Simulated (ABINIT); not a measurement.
The system is SiC (Moissanite 3C).

```
CELL_PARAMETERS angstrom
0.00000 2.17900 2.17900
2.17900 0.00000 2.17900
2.17900 2.17900 0.00000
ATOMIC_POSITIONS crystal
Si 0.00000 0.00000 0.00000
C 0.75000 0.75000 0.75000
```

Base run:

| Quantity | Value |
| --- | --- |
| Program | ABINIT 10.8.3 (patched build) |
| Functional | OLYP |
| Potentials or basis | JTH PAW PBE v2.0 |
| Cutoff | 544 eV |
| k mesh | 10 × 10 × 10 |
| Occupations | fermi-dirac, width 0.05 eV |
| Spin | no spin polarisation |

Its results: band gap on the k mesh 1.43 eV, indirect (least direct gap 4.64 eV); pressure 0.5 GPa.

Question: The run is repeated on the same cell with these changes: functional from OLYP to PW91. What comes out?

Answer: Band gap on the k mesh 1.40 eV, indirect (least direct gap 4.61 eV); pressure 2.5 GPa.

Caveats: the PAW data sets were made with another functional, which shifts forces and pressure a little.

Wall times with 2 atoms in the input: OLYP band structure, 33 s; PW91 band structure, 37 s. They ran on one thread of Arm Neoverse V1. Launch command: `abinit run.abi > log 2>&1`. The times give a sense of scale, and aren't a controlled comparison. The hosts were shared, so the times are rough.
